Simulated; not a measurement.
**ThTe: what relativity and spin–orbit coupling change**

```yaml
crystal:
  lattice:
    - [3.86693, 0.00000, 0.00000]
    - [0.00000, 3.86693, 0.00000]
    - [0.00000, 0.00000, 3.86693]
  atoms:
    - { symbol: Th, position: [0.50000, 0.50000, 0.50000] }
    - { symbol: Te, position: [0.00000, 0.00000, 0.00000] }
```

Atom numbers follow the list: Th1, Te2.

Structure from Materials Project entry mp-1921 (possibly hypothetical), not relaxed further.

One fixed cell is solved with PBE by full-potential LAPW under different relativistic treatments. Pressure is positive in compression.

The runs use a Γ-centred 11×11×11 k mesh, Fermi–Dirac smearing of 0.05 eV, basis error target 1 meV/atom, no spin polarisation.

```
                          setting  P (GPa)
              scalar-relativistic    -0.80
                 non-relativistic        ?
         with spin–orbit coupling    -0.78
scalar-relativistic, point nuclei    -0.80
```

Q: What belongs in the row "non-relativistic", column "P (GPa)"?

A: 3.42.

Run times: 4 timed runs behind this (inputs of 2 atoms) needed 17 s to 3.4 min of wall time each, on one thread (processor not recorded). The program was a development build.
